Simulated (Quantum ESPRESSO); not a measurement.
The system is CSO.

```
CELL_PARAMETERS angstrom
3.29399 1.90179 2.02352
-3.29399 1.90179 2.02352
0.00000 -3.80357 2.02352
ATOMIC_POSITIONS crystal
S 0.54100 0.54100 0.54100
O 0.99149 0.99149 0.99149
C 0.79770 0.79770 0.79770
```

The cell comes from a database or a generator and needn't be the stable form of this composition.

Base run:

```yaml
Program: Quantum ESPRESSO 7.5
Functional: PBEsol
Potentials_or_basis: GBRV 1.5 PBEsol
Cutoff: 612 eV
Density_cutoff: 4898 eV
k_mesh: 7 × 7 × 7
Occupations: fermi-dirac, width 0.05 eV
Spin: no spin polarisation
```

Its results: band gap on the k mesh 4.91 eV, indirect (least direct gap 5.04 eV); pressure -0.5 GPa; largest force 0.640 eV/Å.

Question: The run is repeated on the same cell with these changes: functional from PBEsol to LDA; potentials or basis from GBRV 1.5 PBEsol to GBRV 1.5 LDA. What comes out?

Answer: Band gap on the k mesh 4.79 eV, indirect (least direct gap 4.93 eV); pressure -2.2 GPa; largest force 1.101 eV/Å.

Caveats: an odd mesh through Γ misses points on the zone boundary, where band edges often lie (some runs); forces of over 1 eV/Å show positions far from the minimum, so gaps and moduli don't describe the material at rest (some runs).

Wall time of the runs with 3 atoms in the input: PBEsol single point, 19 s; LDA band structure, 33 s. They ran on 2 MPI ranks of Arm Neoverse V2. This isn't a like-for-like benchmark. The hosts were shared with other jobs, which can slow a run.
